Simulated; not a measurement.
# Li4HN under changes of volume

One of the cells (7.829 Å³/atom); the others are scaled copies at fixed shape and fractional positions:

```xyz
12
Lattice="-2.2635 2.2635 4.5845 2.2635 -2.2635 4.5845 2.2635 2.2635 -4.5845" Properties=species:S:1:pos:R:3 pbc="T T T"
N     0.0000    0.0000    0.0000
N     0.0000    2.2635    2.2922
Li    0.9307    3.1417    0.8536
Li    0.8782    3.5962   -1.4386
Li    1.3327   -0.8782    5.4381
Li    1.3852   -1.3327    3.1459
Li    1.3327    1.3852    6.0231
Li    1.3852    0.9307   -0.8536
Li    0.9307    0.8782    1.4386
Li    0.8782    1.3327    3.7308
H     0.0000    0.0000    4.5845
H     2.2635    0.0000    2.2922
```

- Program: an electronic-structure code
- Functional: PBEsol
- Dispersion: D3(BJ)
- Potentials or basis: built-in PAW
- Cutoff: 420 eV (not typed: the program's choice for these potentials)
- k mesh: 8 × 8 × 8
- Occupations: gaussian, width 0.01 eV
- Spin: collinear spin, random start
- Starting moments: [-0.19, 0.47, 0.0, 0.0, 0.0, 0.0, 0.0, 0.0, 0.0, 0.0, 0.0, 0.0] μB

```csv
volume (Å³/atom),energy over the lowest point (meV/atom),pressure (GPa),gap on the mesh (eV),largest force (eV/Å)
7.359,?,?,?,?
7.516,44.25,13.8,2.11,0.741
7.673,31.78,11.7,2.10,0.667
7.829,21.28,9.8,2.09,0.599
7.986,12.58,8.0,2.09,0.534
8.142,5.53,6.4,2.08,0.474
8.299,0.00,4.9,2.07,0.418
```

Q: What does the run at 7.359 Å³/atom give?

A: Energy over the lowest point 58.86 meV/atom; pressure 16.1 GPa; gap on the mesh 2.11 eV; largest force 0.819 eV/Å.

Worked out: A Birch-Murnaghan fit of order 3 (a polynomial in V^(-2/3)) to the other rows has no minimum within the range. It gives 58.86 meV/atom at 7.359 Å³/atom, against the run's 58.86, and -dE/dV = 16.0 GPa, against 16.1. 

Energies are extrapolated to zero smearing.

Caveats: the PAW data sets come from PBE, with cores solved anew for the run's functional, which leaves a small shift of forces and pressure; the starting moments weren't kept.

A mesh can miss the band edges.

Timing: 7 timed runs behind this (PBEsol+D3(BJ) single point; inputs of 12 atoms) took 13 to 22 s of wall time each (median 16 s), on 4 threads of Arm Neoverse V2. Launch command: `dft run input.yaml --threads 4 --pin off --max-ram 10240MiB --backend cpu --events-out ev --progress --plain --runs-dir out`. The hosts were shared with other jobs. The program was a development build.
